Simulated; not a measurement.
# PdRh under changes of volume

One of the cells (15.107 Å³/atom); the others are scaled copies at fixed shape and fractional positions:

```
CELL_PARAMETERS angstrom
1.38835 0.80156 4.52502
-1.38835 0.80156 4.52502
0.00000 -1.60313 4.52502
ATOMIC_POSITIONS crystal
Pd 0.00000 0.00000 0.00000
Rh 0.50000 0.50000 0.50000
```

The cell comes from a database or a generator and needn't be the stable form of this composition.

```yaml
Program: an electronic-structure code
Functional: PBE0
Potentials_or_basis: built-in PAW
Cutoff: "420 eV (not typed: the program's choice for these potentials)"
k_mesh: 6 × 6 × 6
Occupations: fermi-dirac, width 0.05 eV
Spin: no spin polarisation
```

```tsv
volume (Å³/atom)	energy over the lowest point (meV/atom)	pressure (GPa)
14.515	0.00	-5.1
14.811	13.23	-9.0
15.107	31.93	-12.1
15.403	?	?
15.699	86.77	-17.4
```

Q: What does the run at 15.403 Å³/atom give?

A: Energy over the lowest point 57.30 meV/atom; pressure -15.1 GPa.

Worked out: A Birch-Murnaghan fit of order 2 (a polynomial in V^(-2/3)) to the other rows has its minimum at 14.13 Å³/atom, just outside them, with B0 = V·E''(V) = 205 GPa at fixed shape and positions, which overstates the stiffness. It gives 56.89 meV/atom at 15.403 Å³/atom, against the run's 57.30, and -dE/dV = -14.8 GPa, against -15.1.

Energies are extrapolated to zero smearing.

Caveats: all runs use coarse meshes; the PAW data sets come from PBE, with cores solved anew for the run's functional, which leaves a small shift of forces and pressure; the thresholds are loose for stress.

Time and hardware: 5 timed runs behind this (PBE0 single point; inputs of 2 atoms) needed 2 to 2.6 min of wall time each (median 2.2 min), on 2 threads of Intel Xeon at 2.5 GHz (Skylake/Cascade Lake). Launch command: `dft run input.yaml --threads 2 --pin off --max-ram 5632MiB --backend cpu --events-out ev --progress --plain --runs-dir out`. The hosts were shared with other jobs. The program was a development build.
